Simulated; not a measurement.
YAs, one cell by several methods

```yaml
crystal:
  lattice:
    - [0.00000, 2.89300, 2.83514]
    - [2.89300, 0.00000, 2.83514]
    - [2.89300, 2.89300, 0.00000]
  atoms:
    - { symbol: Y, position: [0.00000, 0.00000, 0.00000] }
    - { symbol: As, position: [0.50000, 0.50000, 0.50000] }
```

Atom numbers follow the list: Y1, As2.

The conventional cell has a = 4.091 Å, b = 4.091 Å, c = 5.670 Å, α = 90.00°, β = 90.00°, γ = 90.00°. Y (atom 1) is surrounded by 6 As at 2.84 to 2.89 Å. As (atom 2) has 6 Y at 2.84 to 2.89 Å as nearest neighbours.

The cell is COD entry 9008767, as deposited and not checked against the literature; nothing was relaxed. The listed cell was then made from it by scaling, straining or moving an atom.

Methods: DFT, PBEsol, PAW with the program's default frozen-core files, scalar-relativistic; DFT, PBEsol, all-electron PAW with datasets made for the crystal, scalar-relativistic; DFT, PBEsol, all-electron LAPW, scalar-relativistic.

For PAW: a Γ-centred 12×12×12 k mesh, Fermi–Dirac smearing of 0.05 eV, cutoff 420 eV, no spin polarisation; the PAW files were made with PBE, and the program remakes their frozen cores for this functional. The crystal-made all-electron datasets (AE datasets) take a cutoff of 300 eV at this cell. LAPW targets a basis error of 0.25 meV/atom. The runs share mesh, smearing and spin set-up. Plane-wave (PAW) pressures include the program's estimate of the Pulay term.

Stress and pressure are positive in compression.

No spin–orbit coupling: at heavy atoms the gradients can be off by tens of per cent for that reason.

In a metal, gradients converge slowly with the k mesh: the values move by tens of per cent from one mesh to another, at times in sign, so only the comparison on one mesh counts.

```json
{"quantity": "pressure (GPa)", "PAW": "0.13", "AE datasets": "0.13", "LAPW": "0.13"}
{"quantity": "stress xx (GPa)", "PAW": "-1.10", "AE datasets": "-1.10", "LAPW": "-1.10"}
{"quantity": "stress zz (GPa)", "PAW": "2.58", "AE datasets": "2.58", "LAPW": "2.59"}
{"quantity": "field gradient Vzz at Y1 (10²¹ V/m²)", "PAW": "-2.02", "AE datasets": "-1.99", "LAPW": "–"}
{"quantity": "field gradient Vzz at As2 (10²¹ V/m²)", "PAW": "-1.77", "AE datasets": "-1.77", "LAPW": "–"}
```

PAW's pressure differs from the LAPW value by about 0.01 GPa or less.

Timing: 3 timed runs behind this (inputs of 2 atoms) took 7.7 to 47 s of wall time each, on one thread of Arm Neoverse V1. Launch command: `dft run input.yaml --threads 1 --pin off --max-ram 3072MiB --backend cpu --events-out ev --progress --plain --runs-dir out`. The hosts were shared with other jobs. The program was a development build.
